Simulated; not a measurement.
# SiO2 (P3_121): band structure with RPBE

Aim: the band structure of SiO2 with RPBE.

Program: an electronic-structure code. These are calculated values, not measurements. Logs are shortened: lines on timing, memory, paths and dates and some standing lists are left out, and cuts for length are marked.

## Step 1: The crystal as given

Symmetry: P3_121, No. 152, trigonal system. Conventional cell: a = 4.915 Å, b = 4.915 Å, c = 5.431 Å, α = 90.00°, β = 90.00°, γ = 120.00°. Around Si (site symmetry 2) lie 4 O at 1.61 to 1.62 Å. O (site symmetry 1) is surrounded by 2 Si at 1.61 to 1.62 Å.

The cell comes from a database or a generator and needn't be the stable form of this composition.

## Step 2: Band structure, RPBE

File input.yaml:

```yaml
crystal:
  lattice:
    - [4.9149661767, 0.0, 0.0]
    - [-2.4574830884, 4.2564855678, 0.0]
    - [0.0, 0.0, 5.43130114]
  atoms:
    - { symbol: Si, position: [0.46891141, 0.0, 0.3333333333] }
    - { symbol: Si, position: [0.0, 0.46891141, 0.6666666667] }
    - { symbol: Si, position: [0.53108859, 0.53108859, 0.0] }
    - { symbol: O, position: [0.85582882, 0.58660571, 0.8817756867] }
    - { symbol: O, position: [0.73077689, 0.14417118, 0.5484423533] }
    - { symbol: O, position: [0.41339429, 0.26922311, 0.21510902] }
    - { symbol: O, position: [0.14417118, 0.73077689, 0.4515576467] }
    - { symbol: O, position: [0.58660571, 0.85582882, 0.1182243133] }
    - { symbol: O, position: [0.26922311, 0.41339429, 0.78489098] }
hamiltonian:
  xc: rpbe
  pseudopotentials: { kind: paw }
kpoints:
  mp_grid: { grid: [6, 6, 5] }
  band_path:
    path:
      - [[0.0, 0.0, 0.0], [0.5, 0.0, 0.0], [0.3333333333, 0.3333333333, 0.0], [0.0, 0.0, 0.0], [0.0, 0.0, 0.5], [0.5, 0.0, 0.5], [0.3333333333, 0.3333333333, 0.5], [0.0, 0.0, 0.5]]
      - [[0.5, 0.0, 0.5], [0.5, 0.0, 0.0]]
      - [[0.3333333333, 0.3333333333, 0.0], [0.3333333333, 0.3333333333, 0.5]]
    npoints: 10
scf:
  occupations: { method: fermi_dirac, width: 0.05 }
  n_extra_bands: 22
output:
  forces: true
  stress: true
  eigenvalues: true
  fatbands: false
```

Potentials or basis: built-in PAW.

Launch:

```sh
> dft run input.yaml --threads 4 --pin off --max-ram 11264MiB --backend cpu --events-out ev --progress --plain --runs-dir out
```

The log of the run:

```text
Warning: RAYON_NUM_THREADS=4 ignored (pool sized by the plan → 4); use --threads N
scf.n_extra_bands = 22 over 24 filled bands (N_el = 48.0): the run solves 46 bands
Engine: dft, aarch64-unknown-linux-gnu
Pseudopotentials: kind: paw
Pseudopotential: Si, paw, valence charge 4, recommended cutoff 420 eV (normal), Si.paw
Pseudopotential: O, paw, valence charge 6, recommended cutoff 420 eV (normal), O.paw
Functional definition: RPBE
  parameter kappa = 0.804
  parameter beta = 0.06672455060314922
  exchange = rpbe_x(kappa = kappa, mu = beta*pi^2/3)
  correlation = pbe_c(beta = beta)
Crystal: 9 atoms, lattice volume = 113.625 Å³
Basis set: ecut = 420 eV, 2209 PW (Γ), exchange–correlation on 72×72×80 points (8 copies of the dense FFT grid, shifted against one another)
Bands: 46, of which v1, the nominal top of the filled ones, is band 24 counted from 1 (23 counted from 0)
Symmetry: 6 space group operations
Space group: P3121 (ITA 152), of the structure as read, at distance tolerance 4.8e-5 Å
k-points: 27 of 180 (time reversal used)
Non-local potential: Si, projectors of the file, l = 0: 2, l = 1: 2, l = 2: 2
Non-local potential: O, projectors of the file, l = 0: 2, l = 1: 2, l = 2: 1
PAW form: soft (Blöchl's): semilocal exchange-correlation on the pseudo side does not see the compensation charge
PAW frozen core: Si, regenerated for the run's functional, and the local potential with it (the file was generated under x = pbe(κ = 0.804, μ = 0.2195149727645171), c = pbe(β = 0.06672455060314922))
PAW frozen core: O, regenerated for the run's functional, and the local potential with it (the file was generated under x = pbe(κ = 0.804, μ = 0.2195149727645171), c = pbe(β = 0.06672455060314922))
PAW one-centre angular grid: Si, 110 points (default); XC on 64 Gauss nodes
PAW one-centre angular grid: O, 110 points (default); XC on 64 Gauss nodes
Initial density: superposition of atomic densities (neutral atoms: chi_scale 0, normalization atom), corrected by the library's trained network
Initial wavefunctions: pseudopotential atomic-orbital guess
Functional: x = rpbe, c = pbe(β = 0.06672455060314922)
SCF iter   1: F=—  HF=-5341.873956 eV  |F-HF|=—  |Δ(HF+E_count)|=         —  Δρ=3.29e-3  dr2=9.86e-3  ethr=1.77e-3  ⟨swp⟩=6.0  Hψ=6468  notcnv=0  defer=231
preconditioner: auto → Resta (q_TF=auto, 2.363 Å⁻¹)  ε∞=2.4  [insulator: Δε(μ)=6.198 eV  Ē_g=20.145 eV  σ=0.050 eV  W_gap=1.00  n_scr=22 (ndim 8)  ℏωp=24.1 eV  f_vac=0.113  D(μ)=0.00/eV (n_scr^D=0)  ε∞_Penn≈2.4]
SCF iter   2: F=—  HF=-5341.874678 eV  |F-HF|=—  |Δ(HF+E_count)|=   7.22e-4  Δρ=1.70e-3  dr2=1.46e-3  ethr=2.05e-5  ⟨swp⟩=2.6  Hψ=2123  notcnv=0  defer=350
SCF iter   3: F=—  HF=-5341.875359 eV  |F-HF|=—  |Δ(HF+E_count)|=   6.81e-4  Δρ=5.02e-4  dr2=2.52e-4  ethr=3.04e-6  ⟨swp⟩=1.1  Hψ=858  notcnv=0  defer=350
SCF iter   4: F=—  HF=-5341.875457 eV  |F-HF|=—  |Δ(HF+E_count)|=   9.81e-5  Δρ=8.28e-5  dr2=7.30e-6  ethr=5.26e-7  ⟨swp⟩=2.7  Hψ=1548  notcnv=0  defer=350
SCF iter   5: F=—  HF=-5341.875449 eV  |F-HF|=—  |Δ(HF+E_count)|=   7.19e-6  Δρ=2.29e-5  dr2=5.44e-7  ethr=1.52e-8  ⟨swp⟩=2.0  Hψ=1368  notcnv=0  defer=350
SCF iter   6: F=-5341.875450 eV  HF=-5341.875450 eV  |F-HF|=4.71e-8  |Δ(HF+E_count)|=   9.58e-7  Δρ=4.11e-6  dr2=1.07e-8  ethr=2.08e-10  ⟨swp⟩=13.6  Hψ=7619  notcnv=0
SCF 1 converged in 6 iterations: F = -5341.875450 eV  dr2 = 1.07e-8
NSCF: frozen V_eff on 93 k-points
SCF converged after 6 iterations
Free energy (F): -5341.875450 eV
Harris-Foulkes:  -5341.875450 eV  (|F-HF|=4.71e-8)
Internal energy: -5341.875450 eV  (E = F + TS)
E sigma→0 (E₀):  -5341.875450 eV
Fermi energy:    5.823451 eV
--- Per-component energies (eV) ---
  E_band       = -199.369303
  E_kinetic    = 1213.053834
  E_local      = -2952.452271  (includes V_loc(G=0)·N_el)
  E_nonlocal   = 354.110465
  E_hartree    = 1062.848330
  E_xc         = -617.043513
  E_vxc        = -714.032536  (∫ρ·V_xc dr)
  E_paw        = -2510.828901  (= ΣΔE_a)
  E_vpaw       = -225.758226  (= ΣTr[D̂ρ^β])
  E_aug_tail   = 0.015497  (compensation charges beyond the density's cutoff)
  E_ewald      = -1891.381536
  E_core_change = -0.197357  (= ΣΔE_core)
  E_smearing   = -0.000000  (= −TS)
  E_closure    = 0.000000  (closes the sum)
  Σ components = -5341.875450   (vs F -5341.875450, Δ=0.00e0)
--- Forces (eV/Å), atoms counted from 1 ---
  atom   1  Si     0.03038543     0.00000000     0.00000000
  atom   2  Si    -0.01519271     0.02631455    -0.00000000
  atom   3  Si    -0.01519271    -0.02631455     0.00000000
  atom   4  O      0.15528489     0.32507994     0.19502457
  atom   5  O      0.20388504    -0.29702063     0.19502457
  atom   6  O     -0.35916993    -0.02805931     0.19502457
  atom   7  O     -0.35916993     0.02805931    -0.19502457
  atom   8  O      0.20388504     0.29702063    -0.19502457
  atom   9  O      0.15528489    -0.32507994    -0.19502457
  max |Σ_I F_I| component: 8.33e-17 eV/Å
--- Stress (GPa, compression-positive) ---
        9.007913       0.000000       0.000000
        0.000000       9.007913      -0.000000
        0.000000      -0.000000       8.849909
  P = ⅓ Tr σ = 8.9552 GPa (89.552 kbar)
--- Band table (eV; the first three rows and the last of 27) ---
  k-point 0: bands = ["-16.7992", "-15.3045", "-15.3045", "-14.6611", "-14.6348", "-14.6348", "-5.5206", "-5.5206", "-2.7195", "-2.6737", "-2.5072", "-2.5072", "-0.2345", "-0.2345", "0.0072", "0.2341", "1.1983", "1.1983", "1.2217", "1.6608", "1.6608", "1.9681", "2.3556", "2.3556", "8.8255", "12.1192", "12.1192", "12.5881", "12.5881", "13.8143", "14.4668", "15.0668", "15.4431", "15.4431", "16.0656", "16.0656", "16.8577", "17.7667", "17.7667", "17.7936", "17.9287", "17.9287", "19.4829", "19.4829", "20.6539", "21.3877"]
  k-point 1: bands = ["-16.7224", "-15.7393", "-14.9342", "-14.6605", "-14.6463", "-14.6223", "-6.1787", "-4.7070", "-2.8733", "-2.7448", "-2.7130", "-2.2084", "-0.3168", "-0.0538", "0.0559", "0.3658", "1.0174", "1.1246", "1.1868", "1.3005", "1.6475", "2.0664", "2.3913", "2.5345", "9.2145", "11.9210", "12.1905", "12.2222", "12.8997", "13.7407", "14.0536", "15.0783", "15.1245", "15.4038", "15.9279", "16.4746", "16.7017", "17.3126", "17.7530", "18.0639", "18.1586", "18.3130", "18.9651", "20.0852", "20.5234", "20.5632"]
  k-point 2: bands = ["-16.5006", "-16.1586", "-14.7169", "-14.6584", "-14.6541", "-14.6139", "-6.5487", "-3.8981", "-3.2560", "-2.8613", "-2.8340", "-1.9732", "-0.1689", "0.0378", "0.0896", "0.5891", "0.7802", "0.8576", "0.9779", "1.1551", "1.5020", "2.3062", "2.5262", "2.5397", "10.1844", "11.3269", "11.9717", "12.1830", "12.8901", "13.4110", "14.2812", "14.6023", "14.6482", "15.7316", "15.8737", "16.5501", "16.7718", "16.8493", "17.4534", "18.3494", "18.4678", "18.6503", "18.9143", "20.0390", "20.5305", "20.5536"]
  k-point 26: bands = ["-16.2186", "-15.7089", "-15.4960", "-14.7470", "-14.7080", "-14.6794", "-5.2125", "-4.7300", "-3.8316", "-2.5252", "-2.2849", "-2.2620", "-0.5547", "-0.1212", "-0.0922", "0.6984", "0.7275", "0.7646", "1.5910", "1.5941", "1.7678", "1.9864", "2.0327", "2.2268", "11.6509", "12.4540", "12.5752", "12.8659", "13.0459", "13.1412", "13.8305", "13.9333", "14.4467", "14.4941", "14.7491", "15.0287", "16.3749", "16.8694", "17.4952", "18.7981", "19.1650", "19.7520", "19.7784", "20.1034", "20.6302", "20.7795"]
```

It took 9.2 s on 4 threads of Arm Neoverse V2, shared host; peak memory 0.54 GiB.

What came out:

| Property | Result |
| --- | --- |
| Free energy | -5341.8755 eV |
| Pressure | 9.0 GPa |
| Largest force | 0.410 eV/Å |
| Band gap on the k mesh | 6.17 eV, indirect (least direct gap 6.47 eV) |
| Band gap along the path | 6.17 eV, indirect (least direct gap 6.45 eV) |

Forces on the atoms (eV/Å):
```
Si   0.030  0.000  0.000
Si  -0.015  0.026  0.000
Si  -0.015 -0.026  0.000
O    0.155  0.325  0.195
O    0.204 -0.297  0.195
O   -0.359 -0.028  0.195
O   -0.359  0.028 -0.195
O    0.204  0.297 -0.195
O    0.155 -0.325 -0.195
```

Stress tensor (GPa, compression positive):
```
9.01 0.00 0.00
0.00 9.01 0.00
0.00 0.00 8.85
```

Levels at the corners of the path, in eV from the valence-band top:
```
point  band 21  band 22  band 23  band 24  band 25  band 26  band 27  band 28
    Γ    -0.99    -0.68    -0.30    -0.30     6.17     9.47     9.47     9.94
    M    -1.00    -0.76    -0.27    -0.04     8.40     9.17     9.82     9.91
    K    -1.19    -0.43    -0.43     0.00     9.07     9.07     9.57    10.55
    Γ    -0.99    -0.68    -0.30    -0.30     6.17     9.47     9.47     9.94
    A    -1.17    -0.22    -0.22    -0.09     8.11     8.11     9.28     9.84
    L    -0.86    -0.83    -0.59    -0.18     8.95     9.45     9.91    10.09
    H    -0.92    -0.75    -0.56    -0.56     9.01     9.96     9.96    10.26
    A    -1.17    -0.22    -0.22    -0.09     8.11     8.11     9.28     9.84
    L    -0.86    -0.83    -0.59    -0.18     8.95     9.45     9.91    10.09
    M    -1.00    -0.76    -0.27    -0.04     8.40     9.17     9.82     9.91
    K    -1.19    -0.43    -0.43     0.00     9.07     9.07     9.57    10.55
    H    -0.92    -0.75    -0.56    -0.56     9.01     9.96     9.96    10.26
```

Caveat: the pressure holds a Pulay correction of +0.5 GPa for the finite cutoff; the PAW data sets come from PBE, with cores solved anew for the run's functional, which leaves a small shift of forces and pressure.
